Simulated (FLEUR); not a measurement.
ZrB:

```xyz
2
Lattice="0.0000 2.3250 2.3250 2.3250 0.0000 2.3250 2.3250 2.3250 0.0000" Properties=species:S:1:pos:R:3 pbc="T T T"
Zr    0.0000    0.0000    0.0000
B     2.3250    2.3250    2.3250
```

* Program: FLEUR MaX-R8.1 (later development tree)
* Task: single point
* Functional: PBEsol
* Potentials or basis: all-electron
* Basis: FLAPW
* Kmax: 4.65 1/bohr
* k mesh: 10 × 10 × 10
* Occupations: fermi-dirac, width 0.05 eV
* Spin: no spin polarisation
* Gmax: 14.4 1/bohr
* Muffin-tin radii: Zr 2.39, B 1.55 bohr
* lmax: Zr 10, B 8
* lnonsphr: Zr 10, B 8
* Local orbitals a species: Zr 5, B 3
* Max iterations: 60
* Mixing factor: 0.05
* Mixer: Anderson
* Mixer history: 15

On this cell: largest force zero by symmetry; band gap on the k mesh none (metal or under the smearing width).

The same run follows on a disturbed copy (atoms moved at random, drawn with an rms of 0.05 Å):

```
Zr B
1.0
     0.00000    2.32500    2.32500
     2.32500    0.00000    2.32500
     2.32500    2.32500    0.00000
Zr B
1 1
Direct
  0.99841 0.00989 0.00417
  0.50243 0.49132 0.51522
```

Task: What changes?

Result: The energy (extrapolated to zero smearing) moves by +6.4 meV/atom; largest force 0.504 eV/Å; band gap on the k mesh none (metal or under the smearing width).

Forces on the atoms (eV/Å):
```
Zr  -0.170  0.341 -0.329
B    0.170 -0.341  0.329
```

Run times: of two timed runs behind this (PBEsol single point; inputs of 2 atoms), the shorter took 51 s of wall time and the longer 22 min, on one thread of Arm Neoverse V1. Launch command: `inpgen -f crystal.txt -profile fastHighL; fleur_MPI`. The hosts were shared, so the times are rough.
